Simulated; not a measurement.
Runs of the program on TiSe2. The structure is trigonal, space group P-3m1 (No. 164). The conventional cell has a = 3.536 Å, b = 3.536 Å, c = 6.004 Å, α = 90.00°, β = 90.00°, γ = 120.00°. Se (site symmetry 3m) has 3 Ti at 2.55 Å as nearest neighbours. Ti (site symmetry -3m) has 6 Se at 2.55 Å as nearest neighbours.

| task | level | cell | k mesh | atoms under strain | gap on the mesh (eV) | pressure (GPa) | relaxed volume (Å³/atom) |
| --- | --- | --- | --- | --- | --- | --- | --- |
| phonons | LDA | as given | 7 × 7 × 4 | - | none | - | - |
| relaxation of cell and atoms | revPBE+D4 | relaxed | 9 × 9 × 5 | - | none | 0.0 | 20.70 |
| phonons | PBEsol | as given | 7 × 7 × 4 | - | none | - | - |
| relaxation of cell and atoms | revPBE+D3(BJ) | relaxed | 9 × 9 × 5 | - | none | 0.0 | 19.72 |
| elastic constants | PBEsol | as given | 7 × 7 × 4 | clamped | none | (a) | - |

Alike in all rows: potentials or basis built-in PAW; no spin polarisation; cutoff (eV) 420; smearing fermi-dirac 0.05 eV.

Fill in the values left out.

(a) -2.4.

Caveats: the PAW data sets come from PBE, with cores solved anew for the run's functional, which leaves a small shift of forces and pressure; the plane-wave basis is chosen anew once the cell has moved, so the energies of steps on either side of that aren't comparable (some runs); this functional lacks dispersion, which binds the layers, so the pressure and a relaxed spacing across them are unreliable (some runs); elastic constants of metals need much finer meshes, so these are rough (some runs).

A k mesh can miss the band edges, and the runs leave out spin-orbit coupling on Se.

A gap of «none» marks a metal or a gap under the smearing width.

Runs at the PBE level aren't shown here.

Wall times: revPBE+D3(BJ) cell relaxation (3 atoms), 30 s; PBEsol elastic-constant run (3 atoms), 37 s; revPBE+D4 cell relaxation (3 atoms), 43 s; PBEsol phonon run, 44 s; LDA phonon run, 44 s. They ran on 2 threads of Intel Xeon at 2.5 GHz (Skylake/Cascade Lake). Launch command: `dft run input.yaml --threads 2 --pin off --max-ram 5632MiB --backend cpu --events-out ev --progress --plain --runs-dir out`. The times give a sense of scale, and aren't a controlled comparison. The hosts were shared, so the times are rough. The program was a development build.
